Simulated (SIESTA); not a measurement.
**NbRu in SIESTA: the effect of basis**

The system is NbRu.

```xyz
2
Lattice="3.0000 0.0000 0.0000 0.0000 3.0000 0.0000 0.0000 0.0000 3.3800" Properties=species:S:1:pos:R:3 pbc="T T T"
Ru    1.5000    1.5000    1.6900
Nb    0.0000    0.0000    0.0000
```

Alike in all runs:

* Program: SIESTA 5.4.2
* Task: band structure
* Functional: PBEsol
* Potentials or basis: PseudoDojo 0.4 standard (PBEsol files)
* Grid cutoff: 800 Ry
* Energy shift: 0.003 Ry
* k mesh: 9 × 9 × 8
* Occupations: fermi-dirac, width 0.05 eV
* Spin: no spin polarisation

```csv
basis,pressure (GPa)
SZ,?
SZP,12.0
DZ,6.9
DZP,7.7
TZP,7.1
TZDP,7.1
```

What does the run with basis SZ give?

Pressure 8.5 GPa.

Caveats: the basis of atomic orbitals isn't converged, which shifts pressures, moduli and gaps; the basis has no polarisation orbitals (some runs).

Run times: 6 timed runs behind this (PBEsol band structure; inputs of 2 atoms) needed 30 s to 4.1 min of wall time each (median 1.7 min), on one thread of Arm Neoverse V1. The hosts were shared, so the times are rough.
